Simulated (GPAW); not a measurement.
A run of GPAW 26.7.0 is set up as follows.

The input run.py:

```python
from ase.eos import EquationOfState
from ase.io import Trajectory
from ase.spacegroup import crystal
from ase.units import GPa
from gpaw import GPAW, PW

# Lu 4a
# N 4b
atoms = crystal(['Lu', 'N'],
                basis=[[0.0, 0.0, 0.0],
                       [0.5, 0.0, 0.0]],
                spacegroup=225, setting=1,  # Fm-3m
                cellpar=[4.766, 4.766, 4.766, 90.0, 90.0, 90.0],
                primitive_cell=True)

traj = Trajectory('eos.traj', 'w')
volumes, energies = [], []
for x in [0.94, 0.96, 0.98, 1.0, 1.02, 1.04, 1.06]:
    a = atoms.copy()
    a.set_cell(atoms.cell * x**(1 / 3), scale_atoms=True)
    calc = GPAW(mode=PW(600),
                xc='HSE06',
                kpts={'size': (2, 2, 2), 'gamma': True},
                occupations={'name': 'fermi-dirac', 'width': 0.05},
                nbands=23,
                convergence={'density': 1e-05, 'energy': 1e-05},
                maxiter=60,
                txt=f'eos-{x:.2f}.txt')
    a.calc = calc
    energies.append(a.get_potential_energy(force_consistent=True))
    volumes.append(a.get_volume())
    calc.write(f'eos-{x:.2f}.gpw')
    traj.write(a)
    print(f'{x:.2f} {volumes[-1]:10.4f} A^3 {energies[-1]:14.6f} eV', flush=True)

v0, e0, B = EquationOfState(volumes, energies, eos='birchmurnaghan').fit()
print(f'V0 = {v0:.4f} A^3, E0 = {e0:.6f} eV, B0 = {B / GPa:.2f} GPa')
```

Potentials or basis: GPAW PAW data sets (gpaw-data 1.2.1), pw.

Run with:

```sh
$ OMP_NUM_THREADS=1 python run.py
```

(1) Estimate the equilibrium volume.

Answers

(1) outside the volumes run.

Caveat: the k mesh is coarse (spacing up to 1.14 Å⁻¹), so the values aren't converged, least of all with exact exchange; one-centre terms of the f shell are cut off; exact exchange converges slowly with the k mesh, and this mesh is small; the PAW data sets were made with another functional, which shifts forces and pressure a little.

Run time: the HSE06 equation of state behind this (2 atoms in its input) took 23 min of wall time on one thread of Arm Neoverse V1. The host was shared, so the time is rough.
